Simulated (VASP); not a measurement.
**Ag: equation of state with PBEsol**

Ag:

```xyz
4
Lattice="2.8862 0.0000 0.0000 -1.4431 2.4995 0.0000 0.0000 0.0000 10.0000" Properties=species:S:1:pos:R:3 pbc="T T T"
Ag    0.0000    0.0000    5.0000
Ag    0.0000    0.0000    0.0000
Ag    1.4431    0.8332    7.5000
Ag    0.0000    1.6663    2.5000
```

This isn't the form of Ag at room conditions, which is fcc.

```json
{
 "Program": "VASP 6.6.1",
 "Task": "equation of state",
 "Functional": "PBEsol",
 "Potentials or basis": "VASP PAW PBE potentials, release 64 (Ag)",
 "Cutoff": "520 eV",
 "k mesh": "11 × 11 × 3",
 "Occupations": "fermi-dirac, width 0.05 eV",
 "Spin": "no spin polarisation",
 "Ladder": "free",
 "Further INCAR settings": "ALGO = Normal; EDIFF = 1e-07; NBANDS = 30"
}
```

The equilibrium volume is 16.71 Å³/atom (rough: see the caveat) and the bulk modulus at fixed shape and positions is 118 GPa (rough).

Energy against volume, from the lowest point:
```tsv
volume (Å³/atom)	energy (meV/atom)
16.953	0.00
17.314	6.09
17.675	16.65
18.035	31.08
18.396	48.79
18.757	69.32
19.117	92.25
```

All runs of the series together: 2.9 min on 1 thread of Intel(R) Xeon(R) 6975P-C (Granite Rapids) (shared host).

Caveat: the minimum lies near or beyond the end of the volumes run; the cell was scaled at fixed shape and fractional positions, which overstates the stiffness of a crystal with free parameters, most of all of layers and chains; the PAW data sets were made with another functional, which shifts forces and pressure a little.
